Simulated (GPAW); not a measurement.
A run of GPAW 26.7.0 is set up as follows.

Contents of run.py:

```python
from ase.eos import EquationOfState
from ase.io import Trajectory, read
from ase.units import GPa
from gpaw import GPAW, PW

atoms = read('POSCAR')

traj = Trajectory('eos.traj', 'w')
volumes, energies = [], []
for x in [0.94, 0.96, 0.98, 1.0, 1.02, 1.04, 1.06]:
    a = atoms.copy()
    a.set_cell(atoms.cell * x**(1 / 3), scale_atoms=True)
    calc = GPAW(mode=PW(600),
                xc='MGGA_X_SCAN+MGGA_C_SCAN',
                kpts={'size': (7, 7, 7), 'gamma': True},
                occupations={'name': 'fermi-dirac', 'width': 0.05},
                nbands=23,
                convergence={'density': 1e-05, 'energy': 1e-05},
                maxiter=150,
                txt=f'eos-{x:.2f}.txt')
    a.calc = calc
    energies.append(a.get_potential_energy(force_consistent=True))
    volumes.append(a.get_volume())
    p = -a.get_stress()[:3].mean() / GPa
    calc.write(f'eos-{x:.2f}.gpw')
    traj.write(a)
    print(f'{x:.2f} {volumes[-1]:10.4f} A^3 {energies[-1]:14.6f} eV {p:9.3f} GPa', flush=True)

v0, e0, B = EquationOfState(volumes, energies, eos='birchmurnaghan').fit()
print(f'V0 = {v0:.4f} A^3, E0 = {e0:.6f} eV, B0 = {B / GPa:.2f} GPa')
```

POSCAR

```
AgCl
1.0
    0.0000000000      2.7350000000      2.7350000000
    2.7350000000      0.0000000000      2.7350000000
    2.7350000000      2.7350000000      0.0000000000
Ag Cl
1 1
Direct
    0.0000000000      0.0000000000      0.0000000000
    0.5000000000      0.5000000000      0.5000000000
```

Potentials or basis: GPAW PAW data sets (gpaw-data 1.2.1), pw.

Run with:

```sh
$ OMP_NUM_THREADS=1 python run.py
```

(1) Predict the bulk modulus.

(2) Predict the equilibrium volume.

Answers

(1) 52 GPa (rough).

(2) 21.28 Å³/atom (rough: see the caveat).

Caveat: the PAW data sets were made with another functional, which shifts forces and pressure a little.

The SCAN equation of state behind this (2 atoms in its input) needed 9.9 min of wall time on one thread of Intel Xeon Platinum 8259CL (Skylake/Cascade Lake). The host was shared with other jobs, which can slow a run.
